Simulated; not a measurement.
# Ge (P4_32_12): notebook, part 2 of 2

Earlier steps stand in the parts before.

**3. Band structure, PBEsol**

File input.yaml:

```yaml
crystal:
  lattice:
    - [5.93, 0.0, 0.0]
    - [0.0, 5.93, 0.0]
    - [0.0, 0.0, 6.98]
  atoms:
    - { symbol: Ge, position: [0.375, 0.1667, 0.75] }
    - { symbol: Ge, position: [0.3333, 0.875, 0.5] }
    - { symbol: Ge, position: [0.625, 0.8333, 0.25] }
    - { symbol: Ge, position: [0.6667, 0.125, 0.0] }
    - { symbol: Ge, position: [0.875, 0.3333, 0.5] }
    - { symbol: Ge, position: [0.8333, 0.625, 0.75] }
    - { symbol: Ge, position: [0.125, 0.6667, 0.0] }
    - { symbol: Ge, position: [0.1667, 0.375, 0.25] }
    - { symbol: Ge, position: [0.575, 0.425, 0.25] }
    - { symbol: Ge, position: [0.925, 0.925, 0.5] }
    - { symbol: Ge, position: [0.425, 0.575, 0.75] }
    - { symbol: Ge, position: [0.075, 0.075, 0.0] }
kpoints:
  mp_grid: { grid: [5, 5, 4] }
  band_path:
    path:
      - [0.0, 0.0, 0.0]
      - [0.0, 0.5, 0.0]
      - [0.5, 0.5, 0.0]
      - [0.0, 0.0, 0.0]
      - [0.0, 0.0, 0.5]
      - [0.0, 0.5, 0.5]
      - [0.5, 0.5, 0.5]
      - [0.0, 0.0, 0.5]
    npoints: 6
scf:
  occupations: { method: fermi_dirac, width: 0.05 }
hamiltonian:
  xc: pbesol
  pseudopotentials: { kind: all_electron, lapw: { basis_error: 0.002 } }
output:
  forces: true
  stress: true
  eigenvalues: true
```

Potentials or basis: all-electron LAPW, scalar-relativistic.

Run with:

```console
dft run input.yaml --threads 8 --pin off --max-ram 24576MiB --backend cpu --events-out ev --progress --plain --runs-dir out
```

Log:

```text
Warning: RAYON_NUM_THREADS=8 ignored (pool sized by the plan → 8); use --threads N
[... 70 lines left out ...]
  k-point 2: bands = ["-152.1597", "-152.1597", "-152.1597", "-152.1597", "-152.1589", "-152.1589", "-152.1589", "-152.1589", "-152.1414", "-152.1414", "-152.1414", "-152.1414", "-99.4891", "-99.4891", "-99.4891", "-99.4891", "-99.4875", "-99.4875", "-99.4875", "-99.4875", "-99.4697", "-99.4697", "-99.4694", "-99.4694", "-99.4689", "-99.4689", "-99.4686", "-99.4686", "-99.4646", "-99.4646", "-99.4641", "-99.4641", "-99.4520", "-99.4520", "-99.4505", "-99.4505", "-99.4491", "-99.4491", "-99.4476", "-99.4476", "-99.4445", "-99.4445", "-99.4441", "-99.4441", "-99.4387", "-99.4387", "-99.4385", "-99.4385", "-13.6369", "-13.6369", "-13.5970", "-13.5970", "-13.5947", "-13.5947", "-13.5813", "-13.5813", "-13.5634", "-13.5634", "-13.5574", "-13.5574", "-13.5181", "-13.5181", "-13.5136", "-13.5136", "-13.4973", "-13.4973", "-13.4964", "-13.4964", "-13.4840", "-13.4840", "-13.4708", "-13.4708", "-13.4603", "-13.4603", "-13.4422", "-13.4422", "-13.4407", "-13.4407", "-13.4208", "-13.4208", "-13.4136", "-13.4136", "-13.3951", "-13.3951", "-13.3803", "-13.3803", "-13.3789", "-13.3789", "-13.3697", "-13.3697", "-13.3486", "-13.3486", "-13.3220", "-13.3220", "-13.3182", "-13.3182", "-13.3144", "-13.3144", "-13.2944", "-13.2944", "-13.2904", "-13.2904", "-13.2838", "-13.2838", "-13.2500", "-13.2500", "-13.2371", "-13.2371", "-1.1796", "-1.1796", "1.5568", "1.5568", "2.1378", "2.1378", "3.1072", "3.1072", "4.6796", "4.6796", "5.2729", "5.2729", "6.1109", "6.1109", "7.9432", "7.9432", "8.5109", "8.5109", "8.8333", "8.8333", "9.5812", "9.5812", "10.0830", "10.0830", "11.5725", "11.5725", "12.1988", "12.1988", "14.0972", "14.0972", "14.2034", "14.2034", "14.9988", "14.9988", "15.3227", "15.3227", "16.6207", "16.6207", "16.6490", "16.6490", "18.0297", "18.0297", "18.2976", "18.2976", "18.7349", "18.7349", "18.9298", "18.9298", "19.1810", "19.1810", "20.4649"]
  k-point 17: bands = ["-152.1597", "-152.1597", "-152.1597", "-152.1597", "-152.1589", "-152.1589", "-152.1589", "-152.1589", "-152.1414", "-152.1414", "-152.1414", "-152.1414", "-99.4891", "-99.4891", "-99.4891", "-99.4891", "-99.4875", "-99.4875", "-99.4875", "-99.4875", "-99.4695", "-99.4695", "-99.4694", "-99.4694", "-99.4689", "-99.4689", "-99.4687", "-99.4687", "-99.4644", "-99.4644", "-99.4641", "-99.4641", "-99.4512", "-99.4512", "-99.4510", "-99.4510", "-99.4491", "-99.4491", "-99.4486", "-99.4486", "-99.4443", "-99.4443", "-99.4439", "-99.4439", "-99.4386", "-99.4386", "-99.4385", "-99.4385", "-13.6212", "-13.6212", "-13.6174", "-13.6174", "-13.5849", "-13.5849", "-13.5833", "-13.5833", "-13.5499", "-13.5499", "-13.5444", "-13.5444", "-13.5375", "-13.5375", "-13.5266", "-13.5266", "-13.4999", "-13.4999", "-13.4898", "-13.4898", "-13.4758", "-13.4758", "-13.4671", "-13.4671", "-13.4473", "-13.4473", "-13.4424", "-13.4424", "-13.4267", "-13.4267", "-13.4201", "-13.4201", "-13.4060", "-13.4060", "-13.3964", "-13.3964", "-13.3747", "-13.3747", "-13.3667", "-13.3667", "-13.3608", "-13.3608", "-13.3544", "-13.3544", "-13.3392", "-13.3392", "-13.3304", "-13.3304", "-13.3108", "-13.3108", "-13.3104", "-13.3104", "-13.2907", "-13.2907", "-13.2872", "-13.2872", "-13.2612", "-13.2612", "-13.2485", "-13.2485", "-0.0765", "-0.0765", "0.4261", "0.4261", "1.3775", "1.3775", "1.8084", "1.8084", "5.7422", "5.7422", "6.1948", "6.1948", "7.8759", "7.8759", "8.2699", "8.2699", "8.6723", "8.6723", "9.1036", "9.1036", "9.5382", "9.5382", "9.9152", "9.9152", "12.0161", "12.0161", "12.3861", "12.3861", "13.0775", "13.0775", "13.4672", "13.4672", "14.0503", "14.0503", "14.6571", "14.6571", "15.6450", "15.6450", "16.1771", "16.1771", "17.0550", "17.0550", "17.4566", "17.4566", "18.2216", "18.2216", "18.6057", "18.6057", "19.6536", "19.6536", "20.3466"]
```

Wall time 64 s (8 threads of AMD EPYC 9R14 (Zen 4), shared host); peak memory 2.8 GiB.

What came out:

- Free energy: -684896.5084 eV
- Pressure: 0.6 GPa
- Largest force: 0.853 eV/Å
- Band gap on the k mesh: 0.67 eV, direct
- Band gap along the path: 0.43 eV, direct

Forces on the atoms (eV/Å):
```
Ge  -0.331 -0.186  0.121
Ge   0.186 -0.331  0.121
Ge   0.331  0.186  0.121
Ge  -0.186  0.331  0.121
Ge  -0.331  0.186 -0.121
Ge   0.186  0.331 -0.121
Ge   0.331 -0.186 -0.121
Ge  -0.186 -0.331 -0.121
Ge   0.603 -0.603  0.000
Ge  -0.603 -0.603  0.000
Ge  -0.603  0.603  0.000
Ge   0.603  0.603  0.000
```

Stress tensor (GPa, compression positive):
```
 0.88  0.00  0.00
 0.00  0.88  0.00
 0.00  0.00 -0.11
```

Levels at the corners of the path, in eV from the valence-band top:
```
point  band 130  band 131  band 132  band 133  band 134  band 135
    Γ     -0.87     -0.87     -0.09      1.44      1.44      1.49
    X     -0.57     -0.13     -0.13      1.30      1.30      2.24
    M     -0.32     -0.03     -0.03      1.15      1.15      1.45
    Γ     -0.87     -0.87     -0.09      1.44      1.44      1.49
    Z     -1.13     -0.63     -0.63      0.86      0.86      1.48
    R     -0.82     -0.43     -0.43      0.75      0.75      1.41
    A     -1.07     -1.07     -1.07      1.21      1.21      1.21
    Z     -1.13     -0.63     -0.63      0.86      0.86      1.48
```

Caveat: the mesh misses the band edges, which the band path finds closer together.

**4. Band structure, r2SCAN**

input.yaml: that of step 3 with these lines changed.

```diff
@@ -34,3 +34,3 @@
 hamiltonian:
-  xc: pbesol
+  xc: r2scan
   pseudopotentials: { kind: all_electron, lapw: { basis_error: 0.002 } }
```

Potentials or basis: all-electron LAPW, scalar-relativistic.

Run with:

```console
dft run input.yaml --threads 8 --pin off --max-ram 24576MiB --backend cpu --events-out ev --progress --plain --runs-dir out
```

Log:

```text
Warning: RAYON_NUM_THREADS=8 ignored (pool sized by the plan → 8); use --threads N
[... 73 lines left out ...]
  k-point 1: bands = ["-157.5830", "-157.5830", "-157.5827", "-157.5827", "-157.5823", "-157.5823", "-157.5820", "-157.5820", "-157.5603", "-157.5603", "-157.5603", "-157.5603", "-102.9470", "-102.9470", "-102.9463", "-102.9463", "-102.9454", "-102.9453", "-102.9448", "-102.9447", "-102.9249", "-102.9249", "-102.9249", "-102.9248", "-102.9247", "-102.9245", "-102.9243", "-102.9241", "-102.9166", "-102.9165", "-102.9164", "-102.9163", "-102.9065", "-102.9053", "-102.9051", "-102.9041", "-102.9035", "-102.9024", "-102.9021", "-102.9011", "-102.8967", "-102.8967", "-102.8966", "-102.8965", "-102.8900", "-102.8900", "-102.8899", "-102.8898", "-14.3391", "-14.3263", "-14.3018", "-14.2931", "-14.2919", "-14.2904", "-14.2833", "-14.2733", "-14.2602", "-14.2532", "-14.2526", "-14.2519", "-14.2356", "-14.2200", "-14.1989", "-14.1960", "-14.1945", "-14.1867", "-14.1835", "-14.1799", "-14.1767", "-14.1718", "-14.1676", "-14.1676", "-14.1537", "-14.1446", "-14.1372", "-14.1366", "-14.1235", "-14.1189", "-14.1084", "-14.1079", "-14.0956", "-14.0929", "-14.0832", "-14.0805", "-14.0748", "-14.0694", "-14.0641", "-14.0604", "-14.0579", "-14.0465", "-14.0370", "-14.0253", "-14.0172", "-14.0099", "-14.0025", "-13.9935", "-13.9898", "-13.9870", "-13.9863", "-13.9740", "-13.9725", "-13.9712", "-13.9694", "-13.9586", "-13.9409", "-13.9224", "-13.9173", "-13.9158", "-2.2286", "-0.8654", "0.9901", "1.2158", "1.3595", "1.6989", "2.2557", "3.5956", "4.0806", "5.0067", "5.0552", "5.1112", "6.0141", "6.2444", "7.5739", "7.7459", "8.0175", "8.1649", "8.1756", "8.4571", "9.3591", "9.7008", "9.7644", "9.8418", "12.7560", "12.8894", "13.0783", "13.3258", "13.5261", "13.5451", "13.8827", "14.1164", "15.0369", "15.8999", "16.4663", "16.5947", "17.0733", "17.3451", "17.4910", "17.5074", "17.7466", "18.1436", "18.2888", "18.4216", "18.7766", "19.0035", "19.4092", "19.5651", "19.6681", "19.8070", "20.5508"]
  k-point 2: bands = ["-157.5829", "-157.5829", "-157.5829", "-157.5829", "-157.5821", "-157.5821", "-157.5821", "-157.5821", "-157.5603", "-157.5603", "-157.5603", "-157.5603", "-102.9467", "-102.9467", "-102.9467", "-102.9467", "-102.9450", "-102.9450", "-102.9450", "-102.9450", "-102.9249", "-102.9249", "-102.9248", "-102.9248", "-102.9246", "-102.9246", "-102.9242", "-102.9242", "-102.9166", "-102.9166", "-102.9163", "-102.9163", "-102.9060", "-102.9060", "-102.9047", "-102.9047", "-102.9027", "-102.9027", "-102.9017", "-102.9017", "-102.8967", "-102.8967", "-102.8965", "-102.8965", "-102.8900", "-102.8900", "-102.8898", "-102.8898", "-14.3356", "-14.3356", "-14.2939", "-14.2939", "-14.2924", "-14.2924", "-14.2778", "-14.2778", "-14.2594", "-14.2594", "-14.2532", "-14.2532", "-14.2115", "-14.2115", "-14.2068", "-14.2068", "-14.1894", "-14.1894", "-14.1886", "-14.1886", "-14.1758", "-14.1758", "-14.1605", "-14.1605", "-14.1507", "-14.1507", "-14.1309", "-14.1309", "-14.1288", "-14.1288", "-14.1093", "-14.1093", "-14.1008", "-14.1008", "-14.0802", "-14.0802", "-14.0656", "-14.0656", "-14.0639", "-14.0639", "-14.0534", "-14.0534", "-14.0321", "-14.0321", "-14.0035", "-14.0035", "-14.0008", "-14.0008", "-13.9967", "-13.9967", "-13.9766", "-13.9766", "-13.9717", "-13.9717", "-13.9646", "-13.9646", "-13.9305", "-13.9305", "-13.9164", "-13.9164", "-1.7045", "-1.7045", "1.1436", "1.1436", "1.7654", "1.7654", "2.7969", "2.7969", "4.4313", "4.4313", "5.0690", "5.0690", "5.9309", "5.9309", "7.8406", "7.8406", "8.3740", "8.3740", "8.7151", "8.7151", "9.4582", "9.4582", "9.9942", "9.9942", "11.8110", "11.8110", "12.4246", "12.4246", "14.3775", "14.3775", "14.4750", "14.4750", "15.3217", "15.3217", "15.6683", "15.6683", "16.9846", "16.9846", "17.0214", "17.0214", "18.4550", "18.4550", "18.7948", "18.7948", "19.2056", "19.2056", "19.3812", "19.3812", "19.7290", "19.7290", "20.9534"]
  k-point 17: bands = ["-157.5829", "-157.5829", "-157.5829", "-157.5829", "-157.5821", "-157.5821", "-157.5821", "-157.5821", "-157.5603", "-157.5603", "-157.5603", "-157.5603", "-102.9467", "-102.9467", "-102.9467", "-102.9467", "-102.9450", "-102.9450", "-102.9450", "-102.9450", "-102.9249", "-102.9249", "-102.9248", "-102.9248", "-102.9245", "-102.9245", "-102.9243", "-102.9243", "-102.9165", "-102.9165", "-102.9163", "-102.9163", "-102.9053", "-102.9053", "-102.9050", "-102.9050", "-102.9028", "-102.9028", "-102.9024", "-102.9024", "-102.8966", "-102.8966", "-102.8963", "-102.8963", "-102.8899", "-102.8899", "-102.8899", "-102.8899", "-14.3194", "-14.3194", "-14.3154", "-14.3154", "-14.2821", "-14.2821", "-14.2804", "-14.2804", "-14.2447", "-14.2447", "-14.2387", "-14.2387", "-14.2315", "-14.2315", "-14.2199", "-14.2199", "-14.1919", "-14.1919", "-14.1815", "-14.1815", "-14.1670", "-14.1670", "-14.1578", "-14.1578", "-14.1366", "-14.1366", "-14.1310", "-14.1310", "-14.1149", "-14.1149", "-14.1076", "-14.1076", "-14.0926", "-14.0926", "-14.0823", "-14.0823", "-14.0602", "-14.0602", "-14.0519", "-14.0519", "-14.0446", "-14.0446", "-14.0376", "-14.0376", "-14.0225", "-14.0225", "-14.0130", "-14.0130", "-13.9935", "-13.9935", "-13.9924", "-13.9924", "-13.9720", "-13.9720", "-13.9686", "-13.9686", "-13.9416", "-13.9416", "-13.9286", "-13.9286", "-0.5531", "-0.5531", "-0.0284", "-0.0284", "0.9770", "0.9770", "1.4247", "1.4247", "5.5607", "5.5607", "6.0308", "6.0308", "7.7470", "7.7470", "8.1537", "8.1537", "8.5605", "8.5605", "8.9964", "8.9964", "9.4257", "9.4257", "9.8060", "9.8060", "12.2505", "12.2505", "12.6149", "12.6149", "13.3279", "13.3279", "13.7196", "13.7196", "14.3038", "14.3038", "14.9347", "14.9347", "15.9536", "15.9536", "16.4973", "16.4973", "17.4933", "17.4933", "17.8917", "17.8917", "18.7421", "18.7421", "19.1494", "19.1494", "20.2718", "20.2718", "20.9892"]
```

Wall time 68 s (8 threads of AMD EPYC 9R14 (Zen 4), shared host); peak memory 2.9 GiB.

What came out:

```yaml
Free_energy: -685511.9784 eV
Pressure: 1.3 GPa
Largest_force: 0.910 eV/Å
Band_gap_on_the_k_mesh: 0.99 eV, indirect (least direct gap 1.00 eV)
Band_gap_along_the_path: 0.78 eV, direct
```

Forces on the atoms (eV/Å):
```
Ge  -0.318 -0.174  0.270
Ge   0.174 -0.318  0.270
Ge   0.318  0.174  0.270
Ge  -0.174  0.318  0.270
Ge  -0.318  0.174 -0.270
Ge   0.174  0.318 -0.270
Ge   0.318 -0.174 -0.270
Ge  -0.174 -0.318 -0.270
Ge   0.644 -0.644  0.000
Ge  -0.644 -0.644  0.000
Ge  -0.644  0.644  0.000
Ge   0.644  0.644  0.000
```

Levels at the corners of the path, in eV from the valence-band top:
| point | band 128 | band 129 | band 130 | band 131 | band 132 | band 133 | band 134 | band 135 | band 136 | band 137 |
| --- | --- | --- | --- | --- | --- | --- | --- | --- | --- | --- |
| Γ | -2.00 | -0.88 | -0.88 | -0.88 | -0.08 | 1.81 | 1.81 | 1.87 | 2.82 | 3.82 |
| X | -1.82 | -0.58 | -0.58 | -0.13 | -0.13 | 1.63 | 1.63 | 2.62 | 2.62 | 2.85 |
| M | -1.16 | -0.34 | -0.34 | -0.08 | -0.08 | 1.50 | 1.50 | 1.76 | 1.76 | 2.31 |
| Γ | -2.00 | -0.88 | -0.88 | -0.88 | -0.08 | 1.81 | 1.81 | 1.87 | 2.82 | 3.82 |
| Z | -1.90 | -1.16 | -1.16 | -0.62 | -0.62 | 1.20 | 1.20 | 1.81 | 1.81 | 3.76 |
| R | -1.12 | -0.84 | -0.84 | -0.44 | -0.44 | 1.11 | 1.11 | 1.69 | 1.69 | 2.94 |
| A | -1.43 | -1.09 | -1.09 | -1.09 | -1.09 | 1.54 | 1.54 | 1.54 | 1.54 | 2.44 |
| Z | -1.90 | -1.16 | -1.16 | -0.62 | -0.62 | 1.20 | 1.20 | 1.81 | 1.81 | 3.76 |

Caveat: the mesh misses the band edges, which the band path finds closer together.

**5. Summary**

| level | cutoff (eV) | gap on the mesh (eV) | pressure (GPa) | largest force (eV/Å) |
| --- | --- | --- | --- | --- |
| LDA | 296 | 0.61 | -1.4 | 0.82 |
| PBEsol | 295 | 0.67 | 0.6 | 0.85 |
| r2SCAN | 295 | 0.99 | 1.3 | 0.91 |

Alike in all rows: task band structure; potentials or basis all-electron LAPW, scalar-relativistic; no spin polarisation; cell as given; k mesh 5 × 5 × 4; smearing fermi-dirac 0.05 eV; basis error allowed 0.002 eV/atom.

On the cell as given the gap runs from 0.38 eV (LDA) to 0.78 eV (r2SCAN). The pressure there spans -1.4 GPa (LDA) to 1.3 GPa (r2SCAN); a positive pressure means that this level wants a larger cell, a negative one a smaller.

Caveats: the mesh misses the band edges, which the band path finds closer together.

Compare energies only between runs with the same functional and basis.

**6. Comparison with measurements**

Step 2. Against the measured gap of Ge, 0.74 eV (optical; powder; “Properties of the exotic metastable ST12 germanium allotrope”, 2017, pmc:5216117), the calculated 0.38 eV is off by -0.36 eV. Spin-orbit coupling on Ge is left out. The value is that of LDA, without temperature or zero-point motion. Semilocal functionals fall short of measured gaps as a rule.

Step 3. Measured gap of Ge: 0.74 eV (optical; powder; “Properties of the exotic metastable ST12 germanium allotrope”, 2017, pmc:5216117). This calculation gives 0.43 eV (-0.31 eV). Spin-orbit coupling on Ge is left out. The value is that of PBEsol, without temperature or zero-point motion. Semilocal functionals fall short of measured gaps as a rule.

Step 4. Against the measured gap of Ge, 0.74 eV (optical; powder; “Properties of the exotic metastable ST12 germanium allotrope”, 2017, pmc:5216117), the calculated 0.78 eV is off by +0.04 eV. Spin-orbit coupling on Ge is left out. The value is that of r2SCAN, without temperature or zero-point motion.
